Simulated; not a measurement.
## Pd: the effect of functional

The system is Pd.

```
Pd
1.0
     2.83826    0.00000    0.00000
    -1.41913    2.45801    0.00000
     0.00000    0.00000    4.71968
Pd
2
Direct
  0.33333 0.66667 0.25000
  0.66667 0.33333 0.75000
```

This isn't the form of Pd at room conditions, which is fcc.

The cell isn't the ideal one: volume scaled by 1.06.

Alike in all runs:

* Program: an electronic-structure code
* Task: single point
* Potentials or basis: all-electron LAPW, scalar-relativistic
* Cutoff: 249 eV (chosen from the basis error)
* Basis error allowed: 0.001 eV/atom
* k mesh: 11 × 11 × 6
* Occupations: fermi-dirac, width 0.05 eV
* Spin: no spin polarisation

| functional | pressure (GPa) |
| --- | --- |
| LDA | -22.1 |
| PBEsol | -17.3 |
| r2SCAN | ? |

Question: What does the run with functional r2SCAN give?

Answer: Pressure -12.8 GPa.

Wall-clock times with 2 atoms in the input: LDA single point, 19 s; PBEsol single point, 22 s; r2SCAN single point, 26 s. They ran on one thread of Intel Xeon at 2.7 GHz. This isn't a like-for-like benchmark. The hosts were shared, and the program was a development build.
